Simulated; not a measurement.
# YbI2 (P-3m1): a series of runs

Aim: see how the results for YbI2 move with the level of theory and the settings. Levels: r2SCAN, PBE. Tasks: single point, equation of state, phonons.

All numbers are computed with an electronic-structure code; they aren't measurements. Logs are shortened: lines on timing, memory, paths and dates and some standing lists are left out, and cuts for length are marked.

### Step 1. The crystal as given

It takes space group P-3m1 (No. 164, trigonal). Conventional cell: a = 4.496 Å, b = 4.496 Å, c = 7.697 Å, α = 90.00°, β = 90.00°, γ = 120.00°. Yb (site symmetry -3m) is surrounded by 6 I at 3.15 Å. Around I (site symmetry 3m) lie 3 Yb at 3.15 Å.

The cell comes from a database or a generator and needn't be the stable form of this composition.

### Step 2. Single point, r2SCAN, collinear spin, ferromagnetic start, 42.21 Å³/atom (volume scaled by 0.94)

input.yaml

```yaml
crystal:
  lattice:
    - [4.4039234473, 0.0, 0.0]
    - [-2.2019617237, 3.8139095817, 0.0]
    - [0.0, 0.0, 7.5399056255]
  atoms:
    - { symbol: Yb, position: [0.0, 0.0, 0.0], spin: 1.0 }
    - { symbol: I, position: [0.6666666667, 0.3333333333, 0.230881] }
    - { symbol: I, position: [0.3333333333, 0.6666666667, 0.769119] }
hamiltonian:
  xc: r2scan
  pseudopotentials: { kind: paw }
magnetization:
  spin_polarized: true
kpoints:
  mp_grid: { grid: [7, 7, 4] }
scf:
  occupations: { method: fermi_dirac, width: 0.05 }
output:
  forces: true
  stress: true
  eigenvalues: true
```

Potentials or basis: built-in PAW.

Command:

```console
$ dft run input.yaml --threads 2 --pin off --max-ram 5632MiB --backend cpu --events-out ev --progress --plain --runs-dir out
```

What it wrote:

```text
Warning: where an SCF of this run starts from atoms to list the orders of its open shells, Yb (site 0, from 0) starts with 0.44 μB on its 4f shell and 0.44 μB on its 5d shell, in the place of the 1.00 μB that the deck gives it: its open shells can hold no more by Hund's first rule. To start from spheres of the given moment, type scf.initial_density.shell_occupations: []
Warning: RAYON_NUM_THREADS=2 ignored (pool sized by the plan → 2); use --threads N
Engine: dft, x86_64-unknown-linux-gnu
Pseudopotentials: kind: paw
Pseudopotential: Yb, paw, valence charge 24, recommended cutoff 500 eV (meta_gga), Yb.paw
Pseudopotential: I, paw, valence charge 17, recommended cutoff 500 eV (meta_gga), I.paw
Functional definition: r2SCAN
  parameter k0 = 0.174
  parameter k1 = 0.065
  parameter a1 = 4.9479
  exchange = r2scan_x(k0 = k0, k1 = k1, a1 = a1)
  correlation = r2scan_c
Crystal: 3 atoms, lattice volume = 126.642 Å³
Basis set: ecut = 500 eV, 3171 PW (Γ), exchange–correlation on 144×144×240 points (64 copies of the dense FFT grid, shifted against one another)
Bands: 36, of which v1, the nominal top of the filled ones, is band 29 counted from 1 (28 counted from 0)
Symmetry: 12 space group operations
Space group: P-3m1 (ITA 164), of the structure as read, at distance tolerance 5.0e-5 Å
Magnetic group: BNS 164.85 (UNI 1315), of the structure as read, at distance tolerance 5.0e-5 Å
k-points: 28 of 196
Non-local potential: Yb, projectors of the file, l = 0: 3, l = 1: 2, l = 2: 2, l = 3: 3
Non-local potential: I, projectors of the file, l = 0: 2, l = 1: 2, l = 2: 2, l = 3: 2
PAW form: soft (Blöchl's): semilocal exchange-correlation on the pseudo side does not see the compensation charge
PAW frozen core: Yb, regenerated for the run's functional (the file was generated under x = pbe(κ = 0.804, μ = 0.2195149727645171), c = pbe(β = 0.06672455060314922))
PAW frozen core: I, regenerated for the run's functional (the file was generated under x = pbe(κ = 0.804, μ = 0.2195149727645171), c = pbe(β = 0.06672455060314922))
PAW one-centre angular grid: Yb, 2702 points (default); XC on 160 Gauss nodes
PAW one-centre angular grid: I, 590 points (default); XC on 160 Gauss nodes
Initial density: superposition of atomic densities (chi_scale 0.1, normalization cell)
Starting moments: Σ|m| = 1 μB on 1 of 3 sites
Initial wavefunctions: pseudopotential atomic-orbital guess
Functional: x = r2scan, c = r2scan; τ floored in thin density (d = 2e-4 eV/Å³)
iter 1 solved again at ethr=8.48e-4 eV; its pass at ethr=3.10e-3 eV (dr2=4.92e-1 eV) is discarded
SCF iter   1: F=—  HF=-28866.496188 eV  |F-HF|=—  |Δ(HF+E_count)|=         —  Δρ=2.21e-2 (↑1.33e-2 ↓2.21e-2)  dr2=4.91e-1  dr2_τ=3.35e-3  dr2_m=2.89e-1  M=0.174 μB ∫|m|=0.227 μB  β_m=0.37  ethr=8.48e-4  ⟨swp⟩=3.0  Hψ=11879  notcnv=0
Mixer restart at iter 1: flushing history
preconditioner: auto → Resta (q_TF=auto, 2.395 Å⁻¹)  ε∞=7.8  [insulator: Δε(μ)=0.208 eV  Ē_g=6.925 eV  σ=0.050 eV  W_gap=0.64  n_scr=34 (ndim 8)  ℏωp=18.1 eV  f_vac=0.201  D(μ)=2.35/eV (n_scr^D=10)  ε∞_Penn≈7.8]
spin=Collinear: Resta preconditioning applied to the charge; magnetization (m = ρ↑ − ρ↓) channel mixes plain (no charge-response kernel on spin).
[... 11 lines left out ...]
SCF iter  13: F=—  HF=-28867.130839 eV  |F-HF|=—  |Δ(HF+E_count)|=   4.95e-6  Δρ=2.75e-5 (↑1.75e-5 ↓2.75e-5)  dr2=2.34e-6  dr2_τ=9.04e-9  dr2_m=7.23e-8  M=-0.000 μB ∫|m|=0.000 μB  β_m=0.30  ethr=4.65e-9  ⟨swp⟩=2.0  Hψ=4066  notcnv=0  defer=87  κ⁻¹=4.3e-6(r=8)
SCF iter  14: F=—  HF=-28867.130840 eV  |F-HF|=—  |Δ(HF+E_count)|=   9.94e-7  Δρ=1.41e-5 (↑1.41e-5 ↓1.33e-5)  dr2=5.07e-7  dr2_τ=3.25e-9  dr2_m=8.41e-8  M=0.000 μB ∫|m|=0.000 μB  β_m=0.30  ethr=4.04e-9  ⟨swp⟩=2.0  Hψ=3646  notcnv=0  defer=87  κ⁻¹=4.6e-6(r=8)
SCF iter  15: F=—  HF=-28867.130839 eV  |F-HF|=—  |Δ(HF+E_count)|=   5.40e-7  Δρ=1.26e-5 (↑1.15e-5 ↓1.26e-5)  dr2=6.69e-7  dr2_τ=2.27e-9  dr2_m=6.37e-9  M=0.000 μB ∫|m|=0.000 μB  β_m=0.30  ethr=8.74e-10  ⟨swp⟩=3.0  Hψ=4032  notcnv=0  defer=87  κ⁻¹=1.7e-6(r=8)
SCF iter  16: F=—  HF=-28867.130840 eV  |F-HF|=—  |Δ(HF+E_count)|=   8.98e-7  Δρ=8.16e-6 (↑7.48e-6 ↓8.16e-6)  dr2=2.33e-7  dr2_τ=1.27e-9  dr2_m=1.95e-9  M=0.000 μB ∫|m|=0.000 μB  β_m=0.30  ethr=8.74e-10  ⟨swp⟩=3.0  Hψ=4018  notcnv=0  defer=87  κ⁻¹=3.7e-6(r=8)
iter 17 did not close the SCF: its close was put off for a magnetic moment that had not settled (scf_convergence_deferred on its scf_iter line)
SCF iter  17: F=-28867.130840 eV  HF=-28867.130840 eV  |F-HF|=4.37e-11  |Δ(HF+E_count)|=   1.64e-8  Δρ=2.27e-6 (↑1.55e-6 ↓2.27e-6)  dr2=8.58e-9  dr2_τ=9.18e-11  dr2_m=1.57e-9  M=0.000 μB ∫|m|=0.000 μB  β_m=0.30  ethr=1.72e-10  ⟨swp⟩=11.9  Hψ=11246  notcnv=0  κ⁻¹=3.4e-6(r=8)
iter 18 did not close the SCF: its close was put off for a magnetic moment that had not settled (scf_convergence_deferred on its scf_iter line)
SCF iter  18: F=-28867.130840 eV  HF=-28867.130840 eV  |F-HF|=3.83e-9  |Δ(HF+E_count)|=   2.15e-9  Δρ=1.34e-6 (↑1.13e-6 ↓1.34e-6)  dr2=7.28e-9  dr2_τ=4.69e-11  dr2_m=3.89e-10  M=-0.000 μB ∫|m|=0.000 μB  β_m=0.30  ethr=1.48e-11  ⟨swp⟩=2.2  Hψ=7018  notcnv=0  κ⁻¹=5.6e-6(r=8)
SCF iter  19: F=-28867.130840 eV  HF=-28867.130840 eV  |F-HF|=2.11e-10  |Δ(HF+E_count)|=   1.79e-9  Δρ=2.88e-7 (↑2.88e-7 ↓2.79e-7)  dr2=3.33e-10  dr2_τ=4.28e-12  dr2_m=2.61e-11  M=-0.000 μB ∫|m|=0.000 μB  ethr=1.26e-11  ⟨swp⟩=2.0  Hψ=6704  notcnv=0
SCF 1 converged in 19 iterations: F = -28867.130840 eV  dr2 = 3.33e-10
WARN: the starting moments were not kept: the SCF closed with an absolute magnetisation of 3.7e-6 μB, where they sum to 1 μB in size (1 site). That is at most 0.1 of that sum. Measured as dr2_m measures the in/out step, that magnetisation stands 1.2e-12 eV from none, at or under the dr2_threshold of 1.0e-7 eV: it is no larger than a step whose dr2_m would equal this threshold. The system may hold no moment; this SCF shows only that its start led to no more than that. To try another start: raise the starting moments (crystal.atoms[].spin, magnetization.per_species, magnetization.initial_magnetization, or on a non-collinear deck that types none of these the spinor_matrix: blocks that start its atoms; where the total moment is fixed, keep their sum and leave initial_magnetization as it is; typed ones take the place of any that the run laid by itself, positive ones on a crystal's lanthanoids without a Hubbard term where scf.initial_density.shell_occupations: [] is typed) or, if the notice of its spin-set hold's release reads "site moments contracting" or "site moments show no strong build", lengthen the hold (scf.mixing.spin_hold: { on: { confirm: 4 } }). Each may lead to a state that holds a moment. A second SCF, from the converged charge density, with the starting moments and any scf.initial_density.shell_occupations laid on it anew, would have followed, and was not run: the deck does not ask for one (magnetization.retry_lost_moments is false, the default). To let it run, set magnetization.retry_lost_moments: true and run the deck again, where that key's refused combinations let it; where memory then withholds it, that run's warning says so.
this state was not tested for a lower state beside it, because the mixer in use, unlike msr1, does not test its closes by its own steps (another_mixer; see scf.mixing.algorithm and scf.lower_state_search)
SCF converged after 19 iterations
Magnetization: -0.0000 μB (29.0000 up, 29.0000 down)
Absolute magnetization: 0.0000 μB (∫|ρ↑−ρ↓|, with the PAW one-centre terms)
Spin contamination: 0.0000 ħ² per cell (⟨S²⟩ above its minimum at these occupations)
Per-site moments (μB) at R_I (Å): [(-2.1272947595370195e-8, 1.2710961654225703), (7.026560015701796e-8, 1.2710961654225703), (7.026560025578662e-8, 1.2710961654225703)]
Free energy (F): -28867.130840 eV
Harris-Foulkes:  -28867.130840 eV  (|F-HF|=2.11e-10)
Internal energy: -28867.130806 eV  (E = F + TS)
E sigma→0 (E₀):  -28867.130823 eV
Entropy (-TS):   -0.000034 eV (-0.011 meV/atom)
Fermi energy:    8.274520 eV
--- Per-component energies (eV) ---
  E_band       = -874.947309
  E_kinetic    = 731.166247
  E_local      = -12724.395290  (includes V_loc(G=0)·N_el)
  E_nonlocal   = 377.057120
  E_hartree    = 5983.591432
  E_xc         = -401.899391
  E_vxc        = -507.339785  (∫ρ·V_xc dr)
  E_paw        = -17049.374788  (= ΣΔE_a)
  E_vpaw       = -748.992646  (= ΣTr[D̂ρ^β])
  E_aug_tail   = -0.000059  (compensation charges beyond the density's cutoff)
  E_vtau       = 30.373636  (kinetic-family band-sum trace: ∫τ·v_τ [+ j·A + Jᵃ·Aᵃ] dr)
  E_ewald      = -5784.271390
  E_core_change = 0.995312  (= ΣΔE_core)
  E_smearing   = -0.000034  (= −TS)
  E_closure    = 0.000000  (closes the sum)
  Σ components = -28867.130840   (vs F -28867.130840, Δ=0.00e0)
--- Forces (eV/Å), atoms counted from 1 ---
  atom   1  Yb     0.00000000    -0.00000000     0.00000000
  atom   2  I      0.00000000    -0.00000000     0.30108228
  atom   3  I     -0.00000000     0.00000000    -0.30108228
  max |Σ_I F_I| component: 5.27e-31 eV/Å
--- Stress (GPa, compression-positive) ---
        1.174767      -0.000000       0.000000
       -0.000000       1.174767      -0.000000
        0.000000      -0.000000       1.053222
  P = ⅓ Tr σ = 1.1343 GPa (11.343 kbar)
--- Band table (eV; the first three rows and the last of 56) ---
  k-point 0 ↑: bands = ["-45.5979", "-39.7627", "-39.7627", "-39.7626", "-39.7626", "-39.7553", "-39.7553", "-39.7550", "-39.7550", "-39.7514", "-39.7513", "-17.5472", "-17.4998", "-17.4998", "-7.3662", "-6.8330", "1.8350", "3.4891", "3.4891", "4.2140", "4.2968", "4.2968", "7.5755", "7.5977", "7.5977", "7.6281", "7.6925", "7.7062", "7.7062", "9.4452", "9.9738", "9.9738", "10.0722", "10.6790", "11.6588", "11.6588"]
  k-point 1 ↑: bands = ["-45.5979", "-39.7627", "-39.7627", "-39.7626", "-39.7626", "-39.7553", "-39.7553", "-39.7550", "-39.7550", "-39.7514", "-39.7513", "-17.5472", "-17.4998", "-17.4998", "-7.3394", "-6.8665", "2.0208", "3.5035", "3.5035", "3.8755", "4.2756", "4.2756", "7.5735", "7.5980", "7.5980", "7.6281", "7.6772", "7.7044", "7.7044", "9.6376", "9.9560", "9.9560", "10.4046", "10.8079", "11.7595", "11.7595"]
  k-point 2 ↑: bands = ["-45.5979", "-39.7628", "-39.7628", "-39.7626", "-39.7626", "-39.7553", "-39.7553", "-39.7550", "-39.7550", "-39.7514", "-39.7513", "-17.5472", "-17.4998", "-17.4998", "-7.3083", "-6.9043", "2.2850", "3.4753", "3.5188", "3.5188", "4.2536", "4.2536", "7.5719", "7.5982", "7.5982", "7.6281", "7.6676", "7.7026", "7.7026", "9.6849", "9.9385", "9.9385", "10.7832", "11.3628", "11.8726", "11.8726"]
  k-point 27 ↓: bands = ["-45.5969", "-39.7626", "-39.7625", "-39.7625", "-39.7622", "-39.7552", "-39.7552", "-39.7551", "-39.7549", "-39.7511", "-39.7511", "-17.5575", "-17.5378", "-17.5224", "-6.8135", "-6.8059", "2.1215", "2.4617", "2.7321", "3.2043", "3.5300", "3.6213", "7.5739", "7.5814", "7.5859", "7.5915", "7.6094", "7.6119", "7.6247", "10.0750", "10.1661", "11.1664", "11.6079", "12.3131", "12.3386", "12.5779"]
```

It took 40 s on 2 threads of Intel Xeon at 2.70GHz, shared host; peak memory 0.95 GiB.

Results:

```yaml
Free_energy: -28867.1308 eV
Pressure: 1.1 GPa
Largest_force: 0.301 eV/Å
Band_gap_on_the_k_mesh: 1.00 eV, indirect (least direct gap 1.04 eV)
Net_moment: 0.00 μB per cell
Absolute_moment: 0.00 μB per cell
```

Caveat: the magnetic or orbital state may not be the lowest; odd divisions of the mesh miss points on the zone boundary, where band edges often lie, so the gap on the mesh can be too wide; spin-orbit coupling is left out, which moves the levels of the heavy elements; without U or exact exchange the f levels are misplaced, which can shift volumes; the PAW data sets come from PBE, with cores solved anew for the run's functional, which leaves a small shift of forces and pressure; the starting moments weren't kept.

### Step 3. Single point, r2SCAN, collinear spin, ferromagnetic start, 43.11 Å³/atom (volume scaled by 0.96)

Edit input.yaml of step 2 so:

```diff
@@ -2,5 +2,5 @@
   lattice:
-    - [4.4039234473, 0.0, 0.0]
-    - [-2.2019617237, 3.8139095817, 0.0]
-    - [0.0, 0.0, 7.5399056255]
+    - [4.4349380146, 0.0, 0.0]
+    - [-2.2174690073, 3.8407689848, 0.0]
+    - [0.0, 0.0, 7.593005302]
   atoms:
@@ -22 +22,5 @@
   eigenvalues: true
+  write_density: true
+  write_potential: true
+  elf: true
+  volumetric_format: npy
```

Potentials or basis: built-in PAW.

Command:

```console
$ dft run input.yaml --threads 2 --pin off --max-ram 5632MiB --backend cpu --events-out ev --progress --plain --runs-dir out
```

Run time: 45 s. Hardware: 2 threads of Intel Xeon at 2.70GHz, shared host; peak memory 0.96 GiB.

Results (log left out):

```yaml
Free_energy: -28867.1451 eV
Pressure: 0.6 GPa
Largest_force: 0.184 eV/Å
Band_gap_on_the_k_mesh: 1.04 eV, indirect (least direct gap 1.08 eV)
Net_moment: 0.00 μB per cell
Absolute_moment: 0.00 μB per cell
```

Caveat: the magnetic or orbital state may not be the lowest; odd divisions of the mesh miss points on the zone boundary, where band edges often lie, so the gap on the mesh can be too wide; spin-orbit coupling is left out, which moves the levels of the heavy elements; without U or exact exchange the f levels are misplaced, which can shift volumes; the PAW data sets come from PBE, with cores solved anew for the run's functional, which leaves a small shift of forces and pressure; the starting moments weren't kept.

### Step 4. Single point, r2SCAN, collinear spin, ferromagnetic start, 44.01 Å³/atom (volume scaled by 0.98)

Edit input.yaml of step 3 so:

```diff
@@ -2,5 +2,5 @@
   lattice:
-    - [4.4349380146, 0.0, 0.0]
-    - [-2.2174690073, 3.8407689848, 0.0]
-    - [0.0, 0.0, 7.593005302]
+    - [4.4655247605, 0.0, 0.0]
+    - [-2.2327623803, 3.8672578838, 0.0]
+    - [0.0, 0.0, 7.6453725106]
   atoms:
@@ -22,5 +22 @@
   eigenvalues: true
-  write_density: true
-  write_potential: true
-  elf: true
-  volumetric_format: npy
```

Command:

```console
$ dft run input.yaml --threads 2 --pin off --max-ram 5632MiB --backend cpu --events-out ev --progress --plain --runs-dir out
```

Run time: 34 s. Hardware: 2 threads of Intel Xeon at 2.70GHz, shared host; peak memory 0.96 GiB.

Results (log left out):

```yaml
Free_energy: -28867.1504 eV
Pressure: 0.1 GPa
Largest_force: 0.075 eV/Å
Band_gap_on_the_k_mesh: 1.08 eV, indirect (least direct gap 1.12 eV)
Net_moment: 0.00 μB per cell
Absolute_moment: 0.00 μB per cell
```

Caveat: the magnetic or orbital state may not be the lowest; odd divisions of the mesh miss points on the zone boundary, where band edges often lie, so the gap on the mesh can be too wide; spin-orbit coupling is left out, which moves the levels of the heavy elements; without U or exact exchange the f levels are misplaced, which can shift volumes; the PAW data sets come from PBE, with cores solved anew for the run's functional, which leaves a small shift of forces and pressure; the starting moments weren't kept.

### Step 5. Single point, r2SCAN, collinear spin, ferromagnetic start, 44.91 Å³/atom

Edit input.yaml of step 4 so:

```diff
@@ -2,5 +2,5 @@
   lattice:
-    - [4.4655247605, 0.0, 0.0]
-    - [-2.2327623803, 3.8672578838, 0.0]
-    - [0.0, 0.0, 7.6453725106]
+    - [4.4956981404, 0.0, 0.0]
+    - [-2.2478490702, 3.8933887973, 0.0]
+    - [0.0, 0.0, 7.697032]
   atoms:
```

Command:

```console
$ dft run input.yaml --threads 2 --pin off --max-ram 5632MiB --backend cpu --events-out ev --progress --plain --runs-dir out
```

It took 42 s on 2 threads of Intel Xeon at 2.70GHz, shared host; peak memory 0.96 GiB.

Results (log left out):

| Item | Value |
| --- | --- |
| Free energy | -28867.1477 eV |
| Pressure | -0.4 GPa |
| Largest force | 0.025 eV/Å |
| Band gap on the k mesh | 1.12 eV, indirect (least direct gap 1.15 eV) |
| Net moment | 0.00 μB per cell |
| Absolute moment | 0.00 μB per cell |

Caveat: the magnetic or orbital state may not be the lowest; odd divisions of the mesh miss points on the zone boundary, where band edges often lie, so the gap on the mesh can be too wide; spin-orbit coupling is left out, which moves the levels of the heavy elements; without U or exact exchange the f levels are misplaced, which can shift volumes; the PAW data sets come from PBE, with cores solved anew for the run's functional, which leaves a small shift of forces and pressure; the starting moments weren't kept.

### Step 6. Single point, r2SCAN, collinear spin, ferromagnetic start, 45.81 Å³/atom (volume scaled by 1.02)

Edit input.yaml of step 5 so:

```diff
@@ -2,5 +2,5 @@
   lattice:
-    - [4.4956981404, 0.0, 0.0]
-    - [-2.2478490702, 3.8933887973, 0.0]
-    - [0.0, 0.0, 7.697032]
+    - [4.5254718435, 0.0, 0.0]
+    - [-2.2627359217, 3.9191735805, 0.0]
+    - [0.0, 0.0, 7.7480072074]
   atoms:
@@ -22 +22,5 @@
   eigenvalues: true
+  write_density: true
+  write_potential: true
+  elf: true
+  volumetric_format: npy
```

Potentials or basis: built-in PAW.

Command:

```console
$ dft run input.yaml --threads 2 --pin off --max-ram 5632MiB --backend cpu --events-out ev --progress --plain --runs-dir out
```

Wall time 50 s (2 threads of Intel Xeon at 2.70GHz, shared host); peak memory 0.97 GiB.

It converged, with:

```
Free energy            : -28867.1377 eV
Pressure               : -0.8 GPa
Largest force          : 0.118 eV/Å
Band gap on the k mesh : 1.16 eV, indirect (least direct gap 1.19 eV)
Net moment             : 0.00 μB per cell
Absolute moment        : 0.00 μB per cell
```

Caveat: the magnetic or orbital state may not be the lowest; odd divisions of the mesh miss points on the zone boundary, where band edges often lie, so the gap on the mesh can be too wide; spin-orbit coupling is left out, which moves the levels of the heavy elements; without U or exact exchange the f levels are misplaced, which can shift volumes; the PAW data sets come from PBE, with cores solved anew for the run's functional, which leaves a small shift of forces and pressure; the starting moments weren't kept.

### Step 7. Single point, r2SCAN, collinear spin, ferromagnetic start, 46.70 Å³/atom (volume scaled by 1.04)

Edit input.yaml of step 6 so:

```diff
@@ -2,5 +2,5 @@
   lattice:
-    - [4.5254718435, 0.0, 0.0]
-    - [-2.2627359217, 3.9191735805, 0.0]
-    - [0.0, 0.0, 7.7480072074]
+    - [4.5548588477, 0.0, 0.0]
+    - [-2.2774294238, 3.9446234727, 0.0]
+    - [0.0, 0.0, 7.7983203523]
   atoms:
@@ -22,5 +22 @@
   eigenvalues: true
-  write_density: true
-  write_potential: true
-  elf: true
-  volumetric_format: npy
```

Command:

```console
$ dft run input.yaml --threads 2 --pin off --max-ram 5632MiB --backend cpu --events-out ev --progress --plain --runs-dir out
```

Wall time 53 s (2 threads of Intel Xeon at 2.70GHz, shared host); peak memory 0.97 GiB.

It converged, with:

```yaml
Free_energy: -28867.1214 eV
Pressure: -1.1 GPa
Largest_force: 0.204 eV/Å
Band_gap_on_the_k_mesh: 1.20 eV, indirect (least direct gap 1.23 eV)
Net_moment: 0.00 μB per cell
Absolute_moment: 0.00 μB per cell
```

Caveat: the magnetic or orbital state may not be the lowest; odd divisions of the mesh miss points on the zone boundary, where band edges often lie, so the gap on the mesh can be too wide; spin-orbit coupling is left out, which moves the levels of the heavy elements; without U or exact exchange the f levels are misplaced, which can shift volumes; the PAW data sets come from PBE, with cores solved anew for the run's functional, which leaves a small shift of forces and pressure; the starting moments weren't kept.

(Continued in part 2 of 2.)
